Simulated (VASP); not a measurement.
Input of a VASP 6.6.1 run:

Contents of INCAR:

```
ALGO = Fast
EDIFF = 1E-7
EDIFFG = -0.02
ENCUT = 600
GGA = PE
IBRION = 2
ISIF = 8
ISMEAR = 0
LASPH = True
LCHARG = False
LREAL = False
LWAVE = False
NELM = 100
NSW = 60
PREC = Accurate
SIGMA = 0.01
```

Contents of KPOINTS:

```
k-points
0
Gamma
  4 4 4
```

POSCAR

```
TaAgO3
1.0
    2.7878280000      1.6095530000      4.6444450000
   -2.7878280000      1.6095530000      4.6444450000
    0.0000000000     -3.2191070000      4.6444450000
Ta Ag O
2 2 6
Direct
    0.0000000000      0.0000000000      0.0000000000
    0.5000000000      0.5000000000      0.5000000000
    0.7500000000      0.7500000000      0.7500000000
    0.2500000000      0.2500000000      0.2500000000
    0.8065260000      0.6934740000      0.2500000000
    0.6934740000      0.2500000000      0.8065260000
    0.2500000000      0.8065260000      0.6934740000
    0.1934740000      0.3065260000      0.7500000000
    0.7500000000      0.1934740000      0.3065260000
    0.3065260000      0.7500000000      0.1934740000
```

Potentials or basis: VASP PAW PBE potentials, release 64 (Ta_pv, Ag, O).

Command:

```sh
$ cat potpaw_PBE.64/Ta_pv/POTCAR potpaw_PBE.64/Ag/POTCAR potpaw_PBE.64/O/POTCAR > POTCAR
$ mpirun -np 1 vasp_std > vasp.out
```

(1) Estimate the relaxed cell.

(2) Predict the band gap on the k mesh.

## Answers

(1) a = 5.643 Å, b = 5.643 Å, c = 5.643 Å, α = 59.12°, β = 59.12°, γ = 59.12°.

(2) 1.92 eV, indirect (least direct gap 1.99 eV).

Caveat: spin-orbit coupling is left out, which moves the levels of the heavy elements.

Timing: the PBE cell relaxation behind this (10 atoms in its input) took 5.3 min (wall time) on one MPI rank of Intel Xeon 6975P-C (Granite Rapids). The host was shared, so the time is rough.
